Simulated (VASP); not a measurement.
# TlCl (Pm-3m) in VASP: notebook, part 2 of 2

VASP 6.6.1.

## (4) Single point, PBE0+TS

Contents of run.py:

```python
from ase.calculators.vasp import Vasp
from ase.dft.bandgap import bandgap
from ase.io import read

atoms = read('TlCl.xyz')
calc = Vasp(
    directory='calc',
    xc='pbe0',
    pp='PBE',
    setups='materialsproject',
    prec='Accurate',
    encut=520,
    ediff=1e-07,
    ismear=-1,
    sigma=0.02,
    lreal=False,
    lasph=True,
    nelm=80,
    algo='Normal',
    isif=2,
    lwave=False,
    lcharg=True,
    precfock='Normal',
    ivdw=2,
    lelf=True,
    lvhar=True,
    kpts=[4, 4, 4],
    gamma=True,
)
atoms.calc = calc

print('energy (eV):', atoms.get_potential_energy())
print('free energy (eV):', atoms.get_potential_energy(force_consistent=True))
print('forces (eV/A):')
print(atoms.get_forces())
print('stress (eV/A^3, Voigt):', atoms.get_stress())
print('Fermi level (eV):', calc.get_fermi_level())
gap, top, bottom = bandgap(calc)
print('band gap (eV):', gap, 'from (spin, k, band)', top, 'to', bottom)
```

Contents of TlCl.xyz:

```xyz
2
Lattice="3.8340000000 0.0000000000 0.0000000000 0.0000000000 3.8340000000 0.0000000000 0.0000000000 0.0000000000 3.8340000000" Properties=species:S:1:pos:R:3 pbc="T T T"
Tl     0.0000000000      0.0000000000      0.0000000000
Cl     1.9170000000      1.9170000000      1.9170000000
```

Potentials or basis: VASP PAW PBE potentials, release 64 (Tl_d, Cl).

The run is started by

```bash
> python run.py
```

Standard output:

```text
energy (eV): -8.31233814
free energy (eV): -8.31233814
forces (eV/A):
[[0. 0. 0.]
 [0. 0. 0.]]
stress (eV/A^3, Voigt): [-0.00454939 -0.00454939 -0.00454939 -0.         -0.          0.        ]
Fermi level (eV): 2.28734631
band gap (eV): 3.5314000000000005 from (spin, k, band) (0, np.int64(2), np.int64(9)) to (0, np.int64(2), np.int64(10))
```

OUTCAR:

```text
ENCUT = 520.000000
   EDIFF = 1.00e-07
   GGA = PE
   PREC = Accurate
   PRECFOCK = Normal
   ISIF = 2
   ISMEAR = -1
   NELM = 80
   IVDW = 2
   LASPH = .TRUE.
   LHFCALC = .TRUE.
   LREAL = .FALSE.
  IVDW =   2

 ion  position               nearest neighbor table
   1  0.000  0.000  0.000-   2 3.32   2 3.32   2 3.32   2 3.32   2 3.32   2 3.32   2 3.32   2 3.32

   2  0.500  0.500  0.500-   1 3.32   1 3.32   1 3.32   1 3.32   1 3.32   1 3.32   1 3.32   1 3.32

  LATTYP: Found a simple cubic cell.
 ALAT       =     3.8340000000

  Lattice vectors:

 A1 = (   3.8340000000,   0.0000000000,   0.0000000000)
 A2 = (   0.0000000000,   3.8340000000,   0.0000000000)
 A3 = (   0.0000000000,   0.0000000000,   3.8340000000)

Analysis of symmetry for initial positions (statically):
=====================================================================
 Subroutine PRICEL returns:
 Original cell was already a primitive cell.

 Routine SETGRP: Setting up the symmetry group for a
 simple cubic supercell.

 Subroutine GETGRP returns: Found 48 space group operations
 (whereof 48 operations were pure point group operations)
 out of a pool of 48 trial point group operations.

The static configuration has the point symmetry O_h .
[... 318 lines left out ...]
      2      -9.3983      2.00000
      3      -9.3983      2.00000
      4      -9.3983      2.00000
      5      -9.1312      2.00000
      6      -9.1312      2.00000
      7      -0.6942      2.00000
      8      -0.6942      2.00000
      9      -0.6942      2.00000
     10      -0.2443      2.00000
     11       5.8066      0.00000
     12       5.8066      0.00000
     13       5.8066      0.00000
     14      16.6111      0.00000

------------------------ aborting loop because EDIFF is reached ----------------------------------------

  Hirshfeld charges:
            ion         q(e)
   ------------------------------
      1     Tl       0.28980163
      2     Cl      -0.28980163

  Tkatchenko/Scheffler method for vdW energy calculation

  Number of pair interactions contributing to vdW energy:   27956

  Edisp (eV):   -0.46608

  FORCE on cell =-STRESS in cart. coord.  units (eV):
  Direction    XX          YY          ZZ          XY          YZ          ZX
  --------------------------------------------------------------------------------------
  -------------------------------------------------------------------------------------
  Total       0.25639     0.25639     0.25639     0.00000     0.00000     0.00000
  in kB       7.28892     7.28892     7.28892     0.00000     0.00000     0.00000
  external pressure =        7.29 kB  Pullay stress =        0.00 kB

 VOLUME and BASIS-vectors are now :
 -----------------------------------------------------------------------------
  energy-cutoff  :      520.00
  volume of cell :       56.36
      direct lattice vectors                 reciprocal lattice vectors
     3.834000000  0.000000000  0.000000000     0.260824204  0.000000000  0.000000000
     0.000000000  3.834000000  0.000000000     0.000000000  0.260824204  0.000000000
     0.000000000  0.000000000  3.834000000     0.000000000  0.000000000  0.260824204

 POSITION                                       TOTAL-FORCE (eV/Angst)
 -----------------------------------------------------------------------------------
      0.00000      0.00000      0.00000         0.000000      0.000000      0.000000
      1.91700      1.91700      1.91700         0.000000      0.000000      0.000000
 -----------------------------------------------------------------------------------
    total drift:                                0.000000     -0.000000     -0.000000

  FREE ENERGIE OF THE ION-ELECTRON SYSTEM (eV)
  ---------------------------------------------------
  free  energy   TOTEN  =        -8.3123381384 eV

  energy  without entropy=       -8.3123381384  energy(sigma->0) =       -8.31233814
```

INCAR:

```text
ENCUT = 520.000000
SIGMA = 0.020000
EDIFF = 1.00e-07
ALGO = Normal
GGA = PE
PREC = Accurate
PRECFOCK = Normal
ISIF = 2
ISMEAR = -1
NELM = 80
IVDW = 2
LASPH = .TRUE.
LCHARG = .TRUE.
LELF = .TRUE.
LHFCALC = .TRUE.
LVHAR = .TRUE.
LWAVE = .FALSE.
LREAL = .FALSE.
```

Run time: 7.4 min. Hardware: 1 thread of Intel Xeon Platinum 8488C (Sapphire Rapids), shared host; peak memory 0.18 GiB.

Results:

| Property | Result |
| --- | --- |
| Free energy | -8.3123 eV |
| Pressure | 0.7 GPa |
| Band gap on the k mesh | 3.53 eV, direct |
| Hirshfeld charges | Tl +0.29; Cl -0.29 e |
| Dispersion energy per atom | -0.233 eV |

Caveat: the PAW data sets were made with another functional, which shifts forces and pressure a little; spin-orbit coupling is left out, which as a rule narrows the gap of such compounds by several tenths of an eV.

## (5) Atomic charges, SCAN0 (atoms moved at random, drawn with an rms of 0.1 Å)

Contents of POSCAR:

```
TlCl
1.0
    3.8340000000      0.0000000000      0.0000000000
    0.0000000000      3.8340000000      0.0000000000
    0.0000000000      0.0000000000      3.8340000000
Tl Cl
1 1
Cartesian
    0.0673863840     -0.0014262480      0.0234985860
    1.8490653540      1.9109001060      1.9513833120
```

Contents of INCAR.step1:

```
PREC = Accurate
ENCUT = 520
EDIFF = 1E-5
ISMEAR = -5
SIGMA = 0.05
LREAL = False
LASPH = True
NELM = 60
ALGO = Normal
ISIF = 2
LWAVE = True
LCHARG = False
GGA = PE
```

Contents of INCAR.step2:

```
PREC = Accurate
ENCUT = 520
EDIFF = 1E-7
ISMEAR = -5
SIGMA = 0.05
LREAL = False
LASPH = True
NELM = 60
ALGO = Normal
ISIF = 2
LWAVE = False
LCHARG = False
METAGGA = SCAN
LHFCALC = True
AEXX = 0.25
LMIXTAU = True
PRECFOCK = Fast
HFRCUT = -1
LORBIT = 10
ISTART = 1
```

Contents of KPOINTS:

```
Automatic mesh
0
Gamma
  4 4 4
```

The run is started by

```bash
> cat potpaw_PBE.64/Tl_d/POTCAR potpaw_PBE.64/Cl/POTCAR > POTCAR
> cp INCAR.step1 INCAR
> mpirun -np 1 vasp_std > vasp.out
> cp INCAR.step2 INCAR
> mpirun -np 1 vasp_std > vasp.out
```

Run time: 5.6 min. Hardware: 1 thread of Intel Xeon Platinum 8488C (Sapphire Rapids), shared host; peak memory 0.19 GiB.

The run converged. Its results:

```yaml
Free_energy: -65.3586 eV
Pressure: 0.1 GPa
Largest_force: 0.022 eV/Å
Band_gap_on_the_k_mesh: 3.76 eV, indirect (least direct gap 3.78 eV)
Valence_electrons_inside_the_program's_atomic_spheres: Tl 11.15; Cl 5.14
```

Forces in eV/Å, atoms in the order of the input:
```
Tl  -0.022 -0.001  0.004
Cl   0.022  0.001 -0.004
```

Levels at points of the mesh, in eV from the valence-band top:
| k point | band 7 | band 8 | band 9 | band 10 | band 11 | band 12 | band 13 | band 14 |
| --- | --- | --- | --- | --- | --- | --- | --- | --- |
| (0.00, 0.00, 0.00) | -4.86 | -1.93 | -1.93 | -1.90 | 9.36 | 9.88 | 9.94 | 9.97 |
| (0.50, 0.00, 0.00) | -6.06 | -1.47 | -1.47 | -0.02 | 3.76 | 8.57 | 8.57 | 10.92 |
| (0.00, 0.50, 0.00) | -6.09 | -1.47 | -1.46 | 0.00 | 3.79 | 8.53 | 8.58 | 10.94 |
| (0.00, 0.00, 0.50) | -6.09 | -1.47 | -1.46 | 0.00 | 3.79 | 8.53 | 8.58 | 10.94 |
| (0.50, 0.50, 0.00) | -3.86 | -3.48 | -3.18 | -1.42 | 6.74 | 6.76 | 10.53 | 10.63 |
| (0.00, 0.50, 0.50) | -3.57 | -3.50 | -3.49 | -1.41 | 6.79 | 6.79 | 10.54 | 10.63 |
| (0.50, 0.00, 0.50) | -3.86 | -3.48 | -3.17 | -1.42 | 6.74 | 6.76 | 10.53 | 10.63 |
| (0.50, 0.50, 0.50) | -2.50 | -2.50 | -2.47 | -2.20 | 4.20 | 4.24 | 4.25 | 15.42 |

Caveat: the PAW data sets were made with another functional, which shifts forces and pressure a little; spin-orbit coupling is left out, which as a rule narrows the gap of such compounds by several tenths of an eV.

## (6) Single point, PBEsol+D3(BJ), non-collinear spin, ferromagnetic start, spin-orbit coupling

run.py, as its differences from that of step 4:

```diff
@@ -4,13 +4,14 @@
 
-atoms = read('TlCl.xyz')
+atoms = read('POSCAR')
+atoms.set_initial_magnetic_moments([[0.5, 0.0, 0.0], [0.0, 0.0, 0.0]])
 calc = Vasp(
     directory='calc',
-    xc='pbe0',
+    xc='pbesol',
     pp='PBE',
-    setups='materialsproject',
+    setups='minimal',
     prec='Accurate',
-    encut=520,
+    encut=500,
     ediff=1e-07,
-    ismear=-1,
-    sigma=0.02,
+    ismear=0,
+    sigma=0.01,
     lreal=False,
@@ -21,9 +22,16 @@
     lwave=False,
-    lcharg=True,
-    precfock='Normal',
-    ivdw=2,
-    lelf=True,
-    lvhar=True,
-    kpts=[4, 4, 4],
+    lcharg=False,
+    lorbit=11,
+    lsorbit=True,
+    gga_compat=False,
+    lorbmom=True,
+    ivdw=12,
+    amix=0.2,
+    bmix=0.0001,
+    amix_mag=0.8,
+    bmix_mag=0.0001,
+    addgrid=True,
+    kpts=[5, 5, 5],
     gamma=True,
+    nbands=22,
 )
```

Contents of POSCAR:

```
TlCl
1.0
    3.8340000000      0.0000000000      0.0000000000
    0.0000000000      3.8340000000      0.0000000000
    0.0000000000      0.0000000000      3.8340000000
Tl Cl
1 1
Direct
    0.0000000000      0.0000000000      0.0000000000
    0.5000000000      0.5000000000      0.5000000000
```

Potentials or basis: VASP PAW PBE potentials, release 64 (Tl, Cl).

The run is started by

```bash
> python run.py
```

Run time: 61 s. Hardware: 1 thread of Intel Xeon Platinum 8488C (Sapphire Rapids), shared host; peak memory 0.38 GiB.

The run converged. Its results:

```yaml
Free_energy: -7.0256 eV
Pressure: -2.9 GPa
Net_moment: 0.00 μB per cell
Valence_electrons_inside_the_program's_atomic_spheres: Tl 2.04; Cl 5.05
Dispersion_energy_per_atom: -0.238 eV
```

Moments on the atoms (μB; x, y, z):
```
Tl  0.00 0.00 0.00
Cl  0.00 0.00 0.00
```

Caveat: the PAW data sets were made with another functional, which shifts forces and pressure a little.

## (7) The reference run

An earlier run on the cell as given: functional PBE; potentials or basis VASP PAW PBE potentials, release 64 (Tl_d, Cl); cutoff 520 eV; k mesh 7 × 7 × 7; occupations fermi-dirac, width 0.05 eV; no spin polarisation.

* Pressure: 1.2 GPa
* Band gap on the k mesh: 2.54 eV, direct

## (8) The runs side by side

```tsv
task	level	potentials or basis	spin	cell	k mesh	cutoff (eV)	smearing	grid for exact exchange (PRECFOCK)	exchange at q = 0	other keys	gap on the mesh (eV)	pressure (GPa)
single point	PBE	VASP PAW PBE potentials, release 64 (Tl, Cl)	off	as given	7 × 7 × 7	500	gaussian 0.05 eV	-	-	-	2.54	0.6
single point	PBE0+TS	VASP PAW PBE potentials, release 64 (Tl_d, Cl)	off	as given	4 × 4 × 4	520	fermi-dirac 0.02 eV	Normal	default	-	3.53	0.7
atomic charges	SCAN0	VASP PAW PBE potentials, release 64 (Tl_d, Cl)	off	atoms moved at random, drawn with an rms of 0.1 Å	4 × 4 × 4	520	tetrahedron	Fast	truncated	-	3.76	0.1
single point	PBEsol+D3(BJ)	VASP PAW PBE potentials, release 64 (Tl, Cl)	non-collinear, ferromagnetic start, SOC	as given	5 × 5 × 5	500	gaussian 0.01 eV	-	-	AMIX = 0.2; BMIX = 0.0001; AMIX_MAG = 0.8; BMIX_MAG = 0.0001; …	-	-2.9
single point	PBE	VASP PAW PBE potentials, release 64 (Tl_d, Cl)	off	as given	7 × 7 × 7	520	fermi-dirac 0.05 eV	-	-	-	2.54	1.2
```

Caveats: spin-orbit coupling is left out, which as a rule narrows the gap of such compounds by several tenths of an eV (some runs); the PAW data sets were made with another functional, which shifts forces and pressure a little (some runs); an odd mesh through Γ misses points on the zone boundary, where band edges often lie (some runs).

Absolute energies hang on the potentials; compare differences alone.
